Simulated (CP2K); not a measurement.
Wanted: the native input for a CP2K 2026.2 run.

```
Task                                : single point
Functional                          : PBE
Potentials or basis                 : POTENTIAL_UZH W GTH-PBE-q14, C GTH-PBE-q4; TZVP-MOLOPT-PBE-GTH basis
Density cutoff                      : 6123 eV
k mesh                              : 10 × 10 × 9
Occupations                         : fermi-dirac, width 0.05 eV
Spin                                : no spin polarisation
SCF solver                          : diagonalisation with k points
Quickstep method                    : GPW
EPS_DEFAULT                         : 1.0E-10
EPS_SCF                             : 1.0E-6
MAX_SCF                             : 100
SCF_GUESS                           : ATOMIC
k points reduced by the point group : yes
Mesh centred on Gamma               : yes
CHOLESKY                            : OFF
EPS_EIGVAL                          : 1.0E-7
MIXING METHOD                       : BROYDEN_MIXING
MIXING ALPHA                        : 0.4
NBUFFER                             : 8
NGRIDS                              : 5
Basis sets                          : W TZVP-MOLOPT-PBE-GTH-q14, C TZVP-MOLOPT-PBE-GTH-q4
Potentials                          : W GTH-PBE-q14 of POTENTIAL_UZH, C GTH-PBE-q4 of POTENTIAL_UZH
ADDED_MOS                           : [13]
REL_CUTOFF (Ry)                     : 60 Ry
MIXING BETA (1/bohr)                : 1.5 1/bohr
CUTOFF of the grids                 : 450 Ry
```

Crystal: WC (Qusongite).

```
W C
1.0
     2.90650    0.00000    0.00000
    -1.45325    2.51710    0.00000
     0.00000    0.00000    2.83660
W C
1 1
Direct
  0.00594 0.00668 0.01947
  0.68209 0.32485 0.51994
```

The cell isn't the ideal one: atoms moved at random, drawn with an rms of 0.05 Å.

One way to write it, as run:

wc_scf.inp

```
&GLOBAL
  PROJECT wc_scf
  RUN_TYPE ENERGY_FORCE
  PRINT_LEVEL LOW
&END GLOBAL
&FORCE_EVAL
  METHOD QS
  STRESS_TENSOR ANALYTICAL
  &DFT
    BASIS_SET_FILE_NAME BASIS_MOLOPT_UZH
    POTENTIAL_FILE_NAME POTENTIAL_UZH
    &MGRID
      CUTOFF 450
      REL_CUTOFF 60
      NGRIDS 5
    &END MGRID
    &QS
      METHOD GPW
      EPS_DEFAULT 1.0E-10
    &END QS
    &KPOINTS
      SCHEME MONKHORST-PACK 10 10 9
      GAMMA_CENTERED T
      SYMMETRY T
      SYMMETRY_BACKEND SPGLIB
    &END KPOINTS
    &SCF
      SCF_GUESS ATOMIC
      EPS_SCF 1.0E-6
      MAX_SCF 100
      ADDED_MOS 13
      CHOLESKY OFF
      EPS_EIGVAL 1.0E-7
      &DIAGONALIZATION ON
        ALGORITHM STANDARD
      &END DIAGONALIZATION
      &MIXING ON
        METHOD BROYDEN_MIXING
        ALPHA 0.4
        BETA 1.5
        NBUFFER 8
      &END MIXING
      &SMEAR ON
        METHOD FERMI_DIRAC
        ELECTRONIC_TEMPERATURE [K] 580.226
      &END SMEAR
    &END SCF
    &XC
      &XC_FUNCTIONAL
        &GGA_X_PBE
        &END GGA_X_PBE
        &GGA_C_PBE
        &END GGA_C_PBE
      &END XC_FUNCTIONAL
    &END XC
    &PRINT
      &KPOINTS ON
      &END KPOINTS
      &MULLIKEN ON
      &END MULLIKEN
      &MO ON
        ENERGIES T
        OCCUPATION_NUMBERS T
        &EACH
          QS_SCF 0
        &END EACH
        ADD_LAST NUMERIC
      &END MO
      &LOWDIN ON
      &END LOWDIN
      &HIRSHFELD ON
        SHAPE_FUNCTION DENSITY
      &END HIRSHFELD
      &E_DENSITY_CUBE ON
        STRIDE 1
      &END E_DENSITY_CUBE
      &V_HARTREE_CUBE ON
        STRIDE 1
      &END V_HARTREE_CUBE
      &ELF_CUBE ON
        STRIDE 1
      &END ELF_CUBE
    &END PRINT
  &END DFT
  &SUBSYS
    &CELL
      ABC 2.9065000000 2.9065000000 2.8366000000
      ALPHA_BETA_GAMMA 90.0000000000 90.0000000000 120.0000000000
      PERIODIC XYZ
    &END CELL
    &COORD
      W   0.0075743390 0.0168092127 0.0552399484
      C   1.5104063225 0.8176758221 1.4748618040
    &END COORD
    &KIND W
      BASIS_SET TZVP-MOLOPT-PBE-GTH-q14
      POTENTIAL GTH-PBE-q14
    &END KIND
    &KIND C
      BASIS_SET TZVP-MOLOPT-PBE-GTH-q4
      POTENTIAL GTH-PBE-q4
    &END KIND
    &PRINT
      &ATOMIC_COORDINATES ON
      &END ATOMIC_COORDINATES
      &CELL ON
      &END CELL
    &END PRINT
  &END SUBSYS
  &PRINT
    &FORCES ON
    &END FORCES
    &STRESS_TENSOR ON
    &END STRESS_TENSOR
  &END PRINT
&END FORCE_EVAL
```

Potentials or basis: POTENTIAL_UZH W GTH-PBE-q14, C GTH-PBE-q4; TZVP-MOLOPT-PBE-GTH basis.

The run is started by

```bash
$ OMP_NUM_THREADS=1 cp2k.psmp -i wc_scf.inp -o wc_scf.out
```

It gave:

```
Pressure               : 3.3 GPa
Largest force          : 1.031 eV/Å
Band gap on the k mesh : none (metal or under the smearing width)
Mulliken charges       : W -0.02; C +0.02 e
Hirshfeld charges      : W +0.24; C -0.24 e
```

Caveat: Mulliken charges move with the basis; the basis of atomic orbitals isn't converged, which shifts pressures, moduli and gaps.

Wall time 2.8 min on 1 thread of Arm Neoverse V1, on a shared host, peak memory 0.4 GiB.
